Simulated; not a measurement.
# Sr2NiWO6 (I4/m): magnetic orders compared

One table from this session's results is given with a row withheld; the runs are named, their logs left out.

Program: an electronic-structure code. Level of theory: DFT r²SCAN, scalar-relativistic, plane waves, PAW. These are calculated values, not measurements.

## The structure to begin with

Symmetry: I4/m, No. 87, tetragonal system. The conventional cell has a = 5.547 Å, b = 5.547 Å, c = 7.938 Å, α = 90.00°, β = 90.00°, γ = 90.00°. Around Sr (site symmetry -4) lie 12 O at 2.61 to 2.99 Å. Ni (site symmetry 4/m) is surrounded by 6 O at 2.04 to 2.05 Å. W (site symmetry 4/m) is surrounded by 6 O at 1.92 Å. O (site symmetry m) has 1 W at 1.92 Å and 1 Ni at 2.04 Å and 2 Sr at 2.61 Å as nearest neighbours. O (site symmetry 4) has 1 W at 1.92 Å and 1 Ni at 2.05 Å and 4 Sr at 2.77 Å as nearest neighbours.

Coordinates:

```cif
data_structure
_symmetry_space_group_name_H-M 'P 1'
_symmetry_Int_Tables_number 1
_cell_length_a 5.5799
_cell_length_b 5.5799
_cell_length_c 5.5799
_cell_angle_alpha 120.391
_cell_angle_beta 120.391
_cell_angle_gamma 89.324
_cell_volume 122.11
loop_
_atom_site_label
_atom_site_type_symbol
_atom_site_fract_x
_atom_site_fract_y
_atom_site_fract_z
_atom_site_occupancy
Sr1 Sr 0.75000 0.25000 0.50000 1
Sr2 Sr 0.25000 0.75000 0.50000 1
Ni1 Ni 0.00000 0.00000 0.00000 1
W1 W 0.50000 0.50000 0.00000 1
O1 O 0.22376 0.29273 0.51649 1
O2 O 0.29273 0.77624 0.06897 1
O3 O 0.77624 0.70727 0.48351 1
O4 O 0.70727 0.22376 0.93103 1
O5 O 0.25824 0.25824 0.00000 1
O6 O 0.74176 0.74176 0.00000 1
```

This cell comes from an earlier session at r²SCAN: 12.211 Å³/atom at -0.02 GPa, on a 6×6×6 mesh.

The first run:

Input file input.yaml:

```yaml
crystal:
  lattice:
    - [2.7734648146, -2.7734648146, -3.9688305346]
    - [2.7734648146, 2.7734648146, -3.9688305346]
    - [5.5469296293, 0.0, 7.9376610693]
  atoms:
    - { symbol: Sr, position: [-0.625, 0.375, 0.125] }
    - { symbol: Sr, position: [0.125, 0.125, 0.375] }
    - { symbol: Ni, position: [0.0, 0.0, 0.0], spin: 2.0 }
    - { symbol: W, position: [-0.25, -0.25, 0.25] }
    - { symbol: O, position: [-0.0773923593, 0.3701222518, 0.1463649463] }
    - { symbol: O, position: [0.0953914547, -0.3191487603, 0.3881213472] }
    - { symbol: O, position: [-0.4226076407, 0.1298777482, 0.3536350537] }
    - { symbol: O, position: [-0.5953914547, 0.8191487603, 0.1118786528] }
    - { symbol: O, position: [-0.1291184581, -0.1291184581, 0.1291184581] }
    - { symbol: O, position: [-0.3708815419, -0.3708815419, 0.3708815419] }
    - { symbol: Sr, position: [-0.125, 0.875, 0.625] }
    - { symbol: Sr, position: [0.625, 0.625, 0.875] }
    - { symbol: Ni, position: [0.5, 0.5, 0.5], spin: -2.0 }
    - { symbol: W, position: [0.25, 0.25, 0.75] }
    - { symbol: O, position: [0.4226076407, 0.8701222518, 0.6463649463] }
    - { symbol: O, position: [0.5953914547, 0.1808512397, 0.8881213472] }
    - { symbol: O, position: [0.0773923593, 0.6298777482, 0.8536350537] }
    - { symbol: O, position: [-0.0953914547, 1.3191487603, 0.6118786528] }
    - { symbol: O, position: [0.3708815419, 0.3708815419, 0.6291184581] }
    - { symbol: O, position: [0.1291184581, 0.1291184581, 0.8708815419] }
basis:
  ecutwfc: 500
  ecutrho_ratio: 4
kpoints:
  mp_grid: { grid: [4, 4, 2] }
hamiltonian:
  xc: r2scan
scf:
  occupations: { method: gaussian, width: 0.05 }
  lower_state_search: "off"
output:
  forces: true
  stress: true
  eigenvalues: true
  populations: true
magnetization:
  spin_polarized: true
```

Launch:

```sh
$ dft run input.yaml --threads 8 --pin off --max-ram 22528MiB --backend cpu --events-out ev --progress --plain --runs-dir out
```

Among the steps run: Antiferromagnetic, propagation vector (1/2, 0, 1/2); Antiferromagnetic, propagation vector (1, 1, 1); Antiferromagnetic, propagation vector (1/2, 1/2, 0); No spin polarisation.

One of the session's tables, all rows but one given; the rest of the session is left out.

It belongs to the step «The orders side by side». 

| order | above the lowest (meV/atom) | largest moment (μB) | pressure (GPa) | gap on the mesh (eV) |
| --- | --- | --- | --- | --- |
| ferromagnetic | 2.4 | 1.67 | 0.0 | 2.29 |
| antiferromagnetic, propagation vector (1/2, 0, 1/2) | 0.0 | 1.66 | -0.1 | 2.74 |
| antiferromagnetic, propagation vector (1, 1, 1) | 2.2 | 1.67 | 0.0 | 2.32 |
| antiferromagnetic, propagation vector (1/2, 1/2, 0) | ? | ? | ? | ? |
| no spin polarisation | 155.8 | 0.00 | -0.9 | 0.00 |

**Question.** Estimate the row for antiferromagnetic, propagation vector (1/2, 1/2, 0).

**Answer.** above the lowest (meV/atom): 2.2; largest moment (μB): 1.67; pressure (GPa): 0.0; gap on the mesh (eV): 2.50.

The first row is the run of the earlier session that started with parallel moments (-2677.5082 eV/atom).

To keep in mind: Only these orders were tried, at zero temperature; the one found in experiment may not be among them. Warnings in the runs' records: stability check not made.

Wall times, where recorded: r2SCAN single point (4 runs, 10 to 20 atoms), 3.7 to 34 s each; r2SCAN fixed-volume relaxation (10 atoms), 34 s; r2SCAN cell relaxation (20 atoms), 58 s. They ran on 8 threads of Intel Xeon Platinum 8375C (Ice Lake). This isn't a like-for-like benchmark. The hosts were shared, so the times are rough. The program was a development build.
